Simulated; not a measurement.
**One structure type, several compounds**

Computed with an electronic-structure code, DFT, PBE, all-electron LAPW, scalar-relativistic.

All compounds have space group I4/mmm with 1 atom in the primitive cell. V0, B0 and B0′ come from third-order Birch–Murnaghan fits to pressures at five volumes, with shape and internal coordinates held; prototypes and MP cells needn't be known phases. No run is spin-polarised.

Where the f shell is localised, expect the real compound to differ from this run without U.

No spin–orbit coupling, which matters for the heavy atoms here.

Pa: Pa 2a (0.000 0.000 0.000); shape as in a = 3.94 Å, b = 3.94 Å, c = 3.24 Å, α = 90.00°, β = 90.00°, γ = 90.00°; COD 1537782, reported; 13×13×12 mesh, smearing 0.05 eV; no spin
In: In 2a (0.000 0.000 0.000); shape as in a = 3.39 Å, b = 3.39 Å, c = 4.59 Å, α = 90.00°, β = 90.00°, γ = 90.00°; MP-relaxed cell mp-85; 17×17×17 mesh, smearing 0.03 eV; no spin
Sn: Sn 2a (0.000 0.000 0.000); shape as in a = 3.18 Å, b = 3.18 Å, c = 5.83 Å, α = 90.00°, β = 90.00°, γ = 90.00°; COD 1540069, reported; 18×18×18 mesh, smearing 0.03 eV; no spin

| compound | V0 (Å³/atom) | B0 (GPa) | B0′ |
| --- | --- | --- | --- |
| Pa | ? | ? | 3.7 |
| In | 27.47 | ? | 5.3 |
| Sn | 28.37 | 46 | 4.8 |

Give the missing entry: row "Pa", column "V0 (Å³/atom)".

24.77.

Give the missing entry: row "Pa", column "B0 (GPa)".

94.

Fill in "B0 (GPa)" for the row "In".

36.

Time and hardware: 22 timed runs behind this took 13 to 47 s of wall time each (median 19 s), on one thread of Intel Xeon 6975P-C (Granite Rapids), where recorded. Some hosts were shared, so the times are rough. The program was a development build.
